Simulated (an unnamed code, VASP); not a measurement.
# One calculation of ZrB, two programs

```
CELL_PARAMETERS angstrom
0.00000 2.43232 2.43232
2.43232 0.00000 2.43232
2.43232 2.43232 0.00000
ATOMIC_POSITIONS crystal
Zr 0.00000 0.00000 0.00000
B 0.50000 0.50000 0.50000
```

Alike in both runs: task relaxation of cell and atoms; functional PBEsol; k mesh 14 × 14 × 14; occupations gaussian, width 0.1 eV; no spin polarisation.

```csv
,VASP,unnamed code
version,VASP 6.6.1,unnamed code
potentials or method,"VASP PAW PBE potentials, release 64 (Zr_sv, B)","scalar-relativistic, plane waves, PAW"
plane-wave cutoff (eV),600,420
valence electrons in the cell,15,15
```

The unnamed code gave:

| Property | Result |
| --- | --- |
| gap on the k mesh at the Fermi level, each at its own relaxed structure (eV) | none |
| relaxed volume (Å³/atom) | 14.37 |
| relaxed cell length with the largest relative difference (Å) | 3.438 |

Task: Which values does VASP return?

Result: gap on the k mesh at the Fermi level, each at its own relaxed structure (eV): none; relaxed volume (Å³/atom): 14.39; relaxed cell length with the largest relative difference (Å): 3.440.

A gap of «none» marks a metal or a gap that the smearing closes.

Caveats: the relaxation stopped at its first step, so nothing moved; the PAW data sets were made with another functional, which shifts forces and pressure a little (VASP).

How long it took:

|  | VASP | unnamed code |
| --- | --- | --- |
| wall time | not given | 7.5 s |
| run on | 1 core | 1 thread |
| processor | Intel Xeon Platinum 8259CL (Skylake/Cascade Lake) | Arm Neoverse V2 |
| launch command | `mpirun -np 1 vasp_std > vasp.out` | `dft run input.yaml --threads 1 --pin off --max-ram 2560MiB --backend cpu --events-out ev --progress --plain --runs-dir out` |

Each time is that of a single run on a host shared with other jobs, which can slow it. The unnamed code's time covers its whole relaxation, of 4 steps. The unnamed code was a development build.
